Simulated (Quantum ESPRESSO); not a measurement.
The system is SrNbO3.

```
CELL_PARAMETERS angstrom
4.06969 0.00000 0.00000
0.00000 4.06969 0.00000
0.00000 0.00000 4.06969
ATOMIC_POSITIONS crystal
Nb 0.00000 0.00000 0.00000
Sr 0.50000 0.50000 0.50000
O 0.50000 0.00000 0.00000
O 0.00000 0.00000 0.50000
O 0.00000 0.50000 0.00000
```

The cell comes from a database or a generator and needn't be the stable form of this composition.

```yaml
Program: Quantum ESPRESSO 7.5
Task: single point
Functional: PBE
Potentials_or_basis: SSSP 1.3 efficiency PBE
Cutoff: 748 eV
Density_cutoff: 5987 eV
k_mesh: 7 × 7 × 7
Occupations: fermi-dirac, width 0.05 eV
Spin: no spin polarisation
```

On this cell: pressure -1.0 GPa; largest force zero by symmetry; band gap on the k mesh none (metal or under the smearing width).

The same run follows on a disturbed copy (atoms moved at random, drawn with an rms of 0.05 Å):

```
CELL_PARAMETERS angstrom
4.06969 0.00000 0.00000
0.00000 4.06969 0.00000
0.00000 0.00000 4.06969
ATOMIC_POSITIONS crystal
Nb 0.00085 0.99065 0.00649
Sr 0.50079 0.51509 0.49518
O 0.50953 0.98496 0.00450
O 0.99426 0.99784 0.50332
O 0.98366 0.50068 0.98868
```

**Question.** What does the disturbed cell give?

**Answer.** The energy (extrapolated to zero smearing) moves by +15.7 meV/atom; pressure -0.5 GPa; largest force 0.938 eV/Å; band gap on the k mesh none (metal or under the smearing width).

Forces on the atoms (eV/Å):
```
Nb   0.020  0.674 -0.533
Sr   0.079 -0.149  0.125
O   -0.917  0.182  0.076
O    0.305 -0.079 -0.056
O    0.514 -0.628  0.388
```

Stress tensor (GPa, compression positive):
```
-0.52 -0.07 -0.01
-0.07 -0.39 -0.05
-0.01 -0.05 -0.71
```

Caveats: an odd number of electrons without spin polarisation forces a metal; a magnetic or distorted state may lie lower.

Of two timed runs behind this (PBE single point; inputs of 5 atoms), the shorter took 69 s of wall time and the longer 6 min, on one thread of Arm Neoverse V1. Launch command: `OMP_NUM_THREADS=1 pw.x -in pw.in > pw.out`. The hosts were shared with other jobs.
